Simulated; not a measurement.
# BaAs2Rh2 (I4/mmm): further runs

Aim: see how the results for BaAs2Rh2 move with the level of theory and the settings. Levels: BLYP+D3(BJ), BLYP+D4, PBE. Tasks: relaxation of cell and atoms, single point.

Everything below comes from runs of the program. Logs are shortened: lines on timing, memory, paths and dates and some standing lists are left out, and cuts for length are marked.

**1. Starting point**

Symmetry: I4/mmm, No. 139, tetragonal system. Conventional cell: a = 4.061 Å, b = 4.061 Å, c = 13.060 Å, α = 90.00°, β = 90.00°, γ = 90.00°. Ba (site symmetry 4/mmm) has 8 As at 3.44 Å and 8 Rh at 3.85 Å as nearest neighbours. Rh (site symmetry -4m2) is surrounded by 4 As at 2.45 Å. Around As (site symmetry 4mm) lie 4 Rh at 2.45 Å.

The cell is a database's computed one.

**2. Relaxation of cell and atoms, BLYP+D3(BJ)**

Input file input.yaml:

```yaml
crystal:
  lattice:
    - [-2.0306114045, 2.0306114045, 6.530150366]
    - [2.0306114045, -2.0306114045, 6.530150366]
    - [2.0306114045, 2.0306114045, -6.530150366]
  atoms:
    - { symbol: Ba, position: [0.0, 0.0, 0.0] }
    - { symbol: Rh, position: [0.25, 0.75, 0.5] }
    - { symbol: Rh, position: [0.75, 0.25, 0.5] }
    - { symbol: As, position: [0.64524083, 0.64524083, 0.0] }
    - { symbol: As, position: [0.35475917, 0.35475917, 0.0] }
hamiltonian:
  xc: blyp
  pseudopotentials: { kind: paw }
  dispersion: d3bj
kpoints:
  mp_grid: { grid: [9, 9, 9] }
scf:
  occupations: { method: fermi_dirac, width: 0.05 }
output:
  forces: true
  stress: true
relax:
  f_tol: 0.01
  max_steps: 40
  cell: { stress_tol: 0.05 }
```

Potentials or basis: built-in PAW.

The run is started by

```console
dft run input.yaml --threads 2 --pin off --max-ram 5632MiB --backend cpu --events-out ev --progress --plain --runs-dir out
```

What it wrote:

```text
Warning: RAYON_NUM_THREADS=2 ignored (pool sized by the plan → 2); use --threads N
basis.fft_grid_basis auto: the FFT boxes are laid along the combinations [[1, 0, 1], [0, 1, 1], [0, 0, 1]] of the cell's own vectors, 4.061, 4.061 and 7.134 Å long. The dense box has 30×30×48 points. Along the cell's own vectors, as sized, it would have 48×48×48, 2.56 times as many. Of the 16 symmetry operations that the crystal satisfies within crystal.symmetry.tolerance (time reversal apart; of a slab, those that keep its plane) the dense box along the cell's own vectors carries 16, and the one as laid loses 12 of those. basis.fft_grid_basis: typed keeps the cell's own vectors: state it where this run's energies or levels are differenced outside the engine with another run's, or held beside a run that keeps those vectors.
Engine: dft, x86_64-unknown-linux-gnu
Pseudopotentials: kind: paw
Pseudopotential: Ba, paw, valence charge 10, recommended cutoff 420 eV (normal), Ba.paw
Pseudopotential: Rh, paw, valence charge 17, recommended cutoff 420 eV (normal), Rh.paw
Pseudopotential: As, paw, valence charge 15, recommended cutoff 420 eV (normal), As.paw
Functional definition: BLYP
  parameter beta = 0.0042
  parameter a = 0.04918
  parameter b = 0.132
  parameter c = 0.2533
  parameter d = 0.349
  exchange = b88_x(beta = beta)
  correlation = lyp_c(a = a, b = b, c = c, d = d)
Crystal: 5 atoms, lattice volume = 107.705 Å³
Basis set: ecut = 420 eV, 2121 PW (Γ), FFT grids on a1+a3, a2+a3, a3, exchange–correlation on 60×60×96 points (8 copies of the dense FFT grid, shifted against one another)
Bands: 45, of which v1, the nominal top of the filled ones, is band 37 counted from 1 (36 counted from 0)
Symmetry: 16 space group operations
Space group: I4/mmm (ITA 139), of the structure as read, at distance tolerance 4.8e-5 Å
k-points: 75 of 729
Non-local potential: Ba, projectors of the file, l = 0: 3, l = 1: 2, l = 2: 2, l = 3: 2
Non-local potential: Rh, projectors of the file, l = 0: 3, l = 1: 2, l = 2: 2, l = 3: 1
Non-local potential: As, projectors of the file, l = 0: 2, l = 1: 2, l = 2: 3, l = 3: 1
PAW form: soft (Blöchl's): semilocal exchange-correlation on the pseudo side does not see the compensation charge
PAW frozen core: Ba, regenerated for the run's functional, and the local potential with it (the file was generated under x = pbe(κ = 0.804, μ = 0.2195149727645171), c = pbe(β = 0.06672455060314922))
PAW frozen core: Rh, regenerated for the run's functional, and the local potential with it (the file was generated under x = pbe(κ = 0.804, μ = 0.2195149727645171), c = pbe(β = 0.06672455060314922))
PAW frozen core: As, regenerated for the run's functional, and the local potential with it (the file was generated under x = pbe(κ = 0.804, μ = 0.2195149727645171), c = pbe(β = 0.06672455060314922))
PAW one-centre angular grid: Ba, 194 points (default); XC on 64 Gauss nodes
PAW one-centre angular grid: Rh, 590 points (default); XC on 64 Gauss nodes
PAW one-centre angular grid: As, 590 points (default); XC on 64 Gauss nodes
Initial density: superposition of atomic densities (neutral atoms: chi_scale 0, normalization atom), corrected by the library's trained network
Initial wavefunctions: pseudopotential atomic-orbital guess
Functional: x = b88, c = lyp
SCF iter   1: F=—  HF=-28545.221136 eV  |F-HF|=—  |Δ(HF+E_count)|=         —  Δρ=1.00e-2  dr2=1.86e-1  ethr=1.77e-3  ⟨swp⟩=8.7  Hψ=14543  notcnv=0  defer=28
preconditioner: auto → Kerker (q_TF=auto, 2.563 Å⁻¹)  [metal: Δε(μ)=0.007 eV  Ē_g=8.636 eV  σ=0.050 eV  W_gap=0.03  n_scr=32 (ndim 8)  ℏωp=21.5 eV  f_vac=0.000  D(μ)=3.58/eV (n_scr^D=32)]
SCF iter   2: F=—  HF=-28545.196771 eV  |F-HF|=—  |Δ(HF+E_count)|=   2.44e-2  Δρ=4.66e-3  dr2=4.62e-2  ethr=2.52e-4  ⟨swp⟩=2.0  Hψ=5821  notcnv=0  defer=101
SCF iter   3: F=—  HF=-28545.187181 eV  |F-HF|=—  |Δ(HF+E_count)|=   9.59e-3  Δρ=1.50e-3  dr2=6.94e-3  ethr=6.25e-5  ⟨swp⟩=2.1  Hψ=5993  notcnv=0  defer=101
SCF iter   4: F=—  HF=-28545.185835 eV  |F-HF|=—  |Δ(HF+E_count)|=   1.35e-3  Δρ=4.31e-4  dr2=6.04e-4  ethr=9.38e-6  ⟨swp⟩=2.2  Hψ=5531  notcnv=0  defer=101
SCF iter   5: F=—  HF=-28545.185684 eV  |F-HF|=—  |Δ(HF+E_count)|=   1.52e-4  Δρ=2.64e-4  dr2=1.71e-4  ethr=8.16e-7  ⟨swp⟩=2.0  Hψ=5259  notcnv=0  defer=101
SCF iter   6: F=—  HF=-28545.185672 eV  |F-HF|=—  |Δ(HF+E_count)|=   1.15e-5  Δρ=8.18e-5  dr2=2.03e-5  ethr=2.31e-7  ⟨swp⟩=2.0  Hψ=5798  notcnv=0  defer=101
SCF iter   7: F=—  HF=-28545.185684 eV  |F-HF|=—  |Δ(HF+E_count)|=   1.17e-5  Δρ=2.03e-5  dr2=4.26e-7  ethr=2.74e-8  ⟨swp⟩=2.0  Hψ=4761  notcnv=0  defer=99
SCF iter   8: F=-28545.185684 eV  HF=-28545.185684 eV  |F-HF|=1.55e-8  |Δ(HF+E_count)|=   1.35e-7  Δρ=4.96e-6  dr2=2.90e-8  ethr=1.35e-10  ⟨swp⟩=5.8  Hψ=12640  notcnv=0
SCF 1 converged in 8 iterations: F = -28545.185684 eV  dr2 = 2.90e-8
[... 40 lines left out ...]
SCF 4 converged in 6 iterations: F = -28545.239324 eV  dr2 = 5.53e-9
relax step   4: F+E_penalty+E_count = -28545.23932416 eV  Δ(F+E_penalty+E_count) = -1.263e-4 eV  max|allowed force component| = 2.705e-3 eV/Å  Δτ_max = 0.0015 Å  P = -0.012 GPa  Ω = 104.748 Å³  energy of the carried Pulay correction = +7.141e-4 eV  (6 SCF iters, dr2 threshold 5.76e-8 eV, accepted)
Crystal: 5 atoms, lattice volume = 104.729 Å³
iter 1 solved again at ethr=7.35e-9 eV; its pass at ethr=3.10e-3 eV (dr2=5.44e-6 eV) is discarded
SCF iter   1: F=—  HF=-28545.239342 eV  |F-HF|=—  |Δ(HF+E_count)|=         —  Δρ=5.99e-5  dr2=3.73e-6  ethr=7.35e-9  ⟨swp⟩=3.0  Hψ=18044  notcnv=0
preconditioner: auto → Kerker (q_TF=auto, 2.575 Å⁻¹)  [metal: Δε(μ)=0.029 eV  Ē_g=8.628 eV  σ=0.050 eV  W_gap=0.14  n_scr=32 (ndim 8)  ℏωp=21.8 eV  f_vac=0.000  D(μ)=3.05/eV (n_scr^D=24)]
SCF iter   2: F=—  HF=-28545.239343 eV  |F-HF|=—  |Δ(HF+E_count)|=   1.17e-6  Δρ=3.71e-5  dr2=1.92e-6  ethr=5.04e-9  ⟨swp⟩=1.1  Hψ=3380  notcnv=0
SCF iter   3: F=—  HF=-28545.239342 eV  |F-HF|=—  |Δ(HF+E_count)|=   5.42e-7  Δρ=8.73e-6  dr2=8.56e-8  ethr=2.60e-9  ⟨swp⟩=2.0  Hψ=5406  notcnv=0
SCF iter   4: F=—  HF=-28545.239342 eV  |F-HF|=—  |Δ(HF+E_count)|=   5.76e-9  Δρ=2.53e-6  dr2=1.44e-8  ethr=1.16e-10  ⟨swp⟩=2.1  Hψ=5791  notcnv=0
iter 5 did not close the SCF: its close was put off for the readings that it lacked (scf_convergence_deferred on its scf_iter line)
SCF iter   5: F=-28545.239342 eV  HF=-28545.239342 eV  |F-HF|=1.50e-9  |Δ(HF+E_count)|=   3.52e-9  Δρ=1.14e-6  dr2=3.43e-9  ethr=1.95e-11  ⟨swp⟩=2.0  Hψ=5847  notcnv=0
SCF iter   6: F=-28545.239342 eV  HF=-28545.239342 eV  |F-HF|=4.04e-10  |Δ(HF+E_count)|=  1.56e-10  Δρ=4.59e-7  dr2=6.65e-10  ethr=4.63e-12  ⟨swp⟩=3.9  Hψ=13537  notcnv=0
SCF 5 converged in 6 iterations: F = -28545.239342 eV  dr2 = 6.65e-10
relax step   5: F+E_penalty+E_count = -28545.23934222 eV  Δ(F+E_penalty+E_count) = -1.806e-5 eV  max|allowed force component| = 8.401e-5 eV/Å  Δτ_max = 0.0001 Å  P = -0.001 GPa  Ω = 104.729 Å³  energy of the carried Pulay correction = +7.188e-4 eV  (6 SCF iters, dr2 threshold 6.64e-9 eV, accepted)
Initial wavefunctions: pseudopotential atomic-orbital guess (no wavefunctions were taken with the density)
iter 1 solved again at ethr=2.50e-6 eV; its pass at ethr=3.10e-3 eV (dr2=1.85e-3 eV) is discarded
SCF iter   1: F=—  HF=-28545.238682 eV  |F-HF|=—  |Δ(HF+E_count)|=         —  Δρ=3.53e-5  dr2=1.94e-7  ethr=2.50e-6  ⟨swp⟩=3.0  Hψ=22389  notcnv=0
eigensolver tolerance schedule: the retry pair's looser diagonalisation over-reported the residual by 9549.28 of it (diagonalisation noise at an unbounded share of the residual, at the tolerance the schedule requests for it); recorded, not acted on — ethr = c·dr2/N_el stays at c = 1.0e-1
preconditioner: auto → Kerker (q_TF=auto, 2.575 Å⁻¹)  [metal: Δε(μ)=0.029 eV  Ē_g=8.629 eV  σ=0.050 eV  W_gap=0.14  n_scr=32 (ndim 8)  ℏωp=21.8 eV  f_vac=0.000  D(μ)=3.05/eV (n_scr^D=24)]
SCF iter   2: F=—  HF=-28545.238685 eV  |F-HF|=—  |Δ(HF+E_count)|=   3.05e-6  Δρ=1.96e-5  dr2=7.85e-8  ethr=2.62e-10  ⟨swp⟩=3.9  Hψ=8136  notcnv=0
SCF iter   3: F=—  HF=-28545.238685 eV  |F-HF|=—  |Δ(HF+E_count)|=   1.48e-7  Δρ=6.93e-6  dr2=1.35e-8  ethr=1.06e-10  ⟨swp⟩=2.0  Hψ=5264  notcnv=0
SCF iter   4: F=—  HF=-28545.238685 eV  |F-HF|=—  |Δ(HF+E_count)|=   1.80e-8  Δρ=8.89e-7  dr2=6.04e-10  ethr=1.83e-11  ⟨swp⟩=2.1  Hψ=5918  notcnv=0
SCF iter   5: F=—  HF=-28545.238685 eV  |F-HF|=—  |Δ(HF+E_count)|=  1.09e-10  Δρ=2.71e-7  dr2=9.01e-11  ethr=1.00e-12  ⟨swp⟩=2.0  Hψ=5361  notcnv=0
SCF iter   6: F=-28545.238685 eV  HF=-28545.238685 eV  |F-HF|=7.28e-12  |Δ(HF+E_count)|=  1.46e-11  Δρ=4.92e-8  dr2=6.86e-12  ethr=1.00e-12  ⟨swp⟩=5.0  Hψ=12201  notcnv=0
SCF 6 converged in 6 iterations: F = -28545.238685 eV  dr2 = 6.86e-12
relax step   6: F+E_penalty+E_count = -28545.23868495 eV  Δ(F+E_penalty+E_count) = +6.573e-4 eV  max|allowed force component| = 2.398e-4 eV/Å  Δτ_max = 0.0000 Å  P = -0.003 GPa  Ω = 104.729 Å³  stress off target by 7.79e-3 GPa  SCF on the basis re-selected at this cell (its energy is not comparable with the rows above)  (6 SCF iters)
basis re-selected at this cell: Δ(F+E_penalty+E_count) = +6.573e-4 eV, ΔP = -0.002 GPa vs the last step (what re-selecting the basis moved, of the pressure what is left beyond the Pulay correction that the steps carried, after the strain that the cell walked since its last selection, with what the two solves' SCF thresholds leave and, on support functions, any second-order correction that the steps lacked; it is no measure of the basis error at this ecutwfc). This SCF's stress stands 7.79e-3 GPa from its target on what of the cell is left free (relax.cell.stress_tol is 5.00e-2 GPa) and its largest allowed force component is 2.40e-4 eV/Å (relax.f_tol is 1.00e-2 eV/Å): within both
SCF converged after 6 iterations
Free energy (F): -28545.238685 eV
Harris-Foulkes:  -28545.238685 eV  (|F-HF|=7.28e-12)
Internal energy: -28545.213117 eV  (E = F + TS)
E sigma→0 (E₀):  -28545.225901 eV
Entropy (-TS):   -0.025568 eV (-5.114 meV/atom)
Fermi energy:    14.766329 eV
--- Per-component energies (eV) ---
  E_band       = -772.062814
  E_kinetic    = 1533.839570
  E_local      = -9856.616002  (includes V_loc(G=0)·N_el)
  E_nonlocal   = -575.141968
  E_hartree    = 4541.427436
  E_xc         = -762.534250
  E_vxc        = -839.645263  (∫ρ·V_xc dr)
  E_paw        = -16155.470371  (= ΣΔE_a)
  E_vpaw       = -117.355814  (= ΣTr[D̂ρ^β])
  E_aug_tail   = 0.001613  (compensation charges beyond the density's cutoff)
  E_ewald      = -7265.890057
  E_disp       = -5.476883  (pairwise vdW)
  E_core_change = 0.647796  (= ΣΔE_core)
  E_smearing   = -0.025568  (= −TS)
  E_closure    = -0.000000  (closes the sum)
  Σ components = -28545.238685   (vs F -28545.238685, Δ=0.00e0)
--- Forces (eV/Å), atoms counted from 1 ---
  atom   1  Ba     0.00000000    -0.00000000     0.00000000
  atom   2  Rh    -0.00000000    -0.00000000    -0.00000000
  atom   3  Rh     0.00000000     0.00000000     0.00000000
  atom   4  As     0.00000000     0.00000000    -0.00023978
  atom   5  As    -0.00000000    -0.00000000     0.00023978
  max |Σ_I F_I| component: 7.79e-20 eV/Å
--- Stress (GPa, compression-positive) ---
       -0.000863       0.000000      -0.000000
        0.000000      -0.000863       0.000000
       -0.000000      -0.000000      -0.007785
  P = ⅓ Tr σ = -0.0032 GPa (-0.032 kbar)
--- Relaxed structure (5 steps of the walk, 5 accepted, 1 SCFs on fresh bases) ---
  F+E_penalty+E_count = -28545.23868495 eV   max|allowed force component| = 2.398e-4 eV/Å   (the final SCF, on the basis selected at the relaxed cell)
  cell:  # Å, volume = 104.7287 Å³
    - [-2.027517963966777, 2.027517963966777, 6.369076139033048]
    - [2.027517963966777, -2.027517963966777, 6.369076139033048]
    - [2.027517963966777, 2.027517963966777, -6.369076139033048]
  atoms:
    - { symbol: Ba, position: [3.254191923567093e-19, 3.254191923567093e-19, 2.3414817525742842e-35] }
    - { symbol: Rh, position: [0.25000000000000006, 0.75, 0.5] }
    - { symbol: Rh, position: [0.75, 0.25000000000000006, 0.5] }
    - { symbol: As, position: [0.6399553122032462, 0.6399553122032462, -2.966192326788349e-35] }
    - { symbol: As, position: [0.3600446877967541, 0.3600446877967541, -2.0197193361147356e-35] }
```

Wall time 30 s (2 threads of Intel Xeon Platinum 8488C (Sapphire Rapids), shared host); peak memory 0.67 GiB.

What came out:

| Item | Value |
| --- | --- |
| Free energy | -28545.2387 eV |
| Relaxed volume | 20.95 Å³/atom |
| Relaxed cell | a = 6.985 Å, b = 6.985 Å, c = 6.985 Å, α = 146.25°, β = 146.25°, γ = 48.47° |
| Space group after relaxing (to 0.05 Å) | I4/mmm (No. 139) |
| Energy gained by relaxing | 10.6 meV/atom |
| Ionic steps | 6 |
| Pressure after relaxing | 0.0 GPa |

Step by step:
| step | energy change (eV) | largest force (eV/Å) | volume (Å³) |
| --- | --- | --- | --- |
| 1 | 0.0000 | 0.6597 | 107.71 |
| 2 | -0.0333 | 0.3452 | 102.50 |
| 3 | -0.0535 | 0.0047 | 104.85 |
| 4 | -0.0536 | 0.0027 | 104.75 |
| 5 | -0.0537 | 0.0001 | 104.73 |
| 6 | -0.0530 | 0.0002 | 104.73 |

Final structure:
```xyz
5
Lattice="-2.0275 2.0275 6.3691 2.0275 -2.0275 6.3691 2.0275 2.0275 -6.3691" Properties=species:S:1:pos:R:3 pbc="T T T"
Ba    0.0000    0.0000    0.0000
Rh    2.0275    0.0000    3.1845
Rh    0.0000    2.0275    3.1845
As    0.0000    0.0000    8.1518
As    0.0000    0.0000    4.5863
```

Caveat: the plane-wave basis is chosen anew once the cell has moved, so the energies of steps on either side of that aren't comparable; the PAW data sets come from PBE, with cores solved anew for the run's functional, which leaves a small shift of forces and pressure. Spin-orbit coupling is left out, which matters for the levels of Ba.

[end of part 1 of 2]
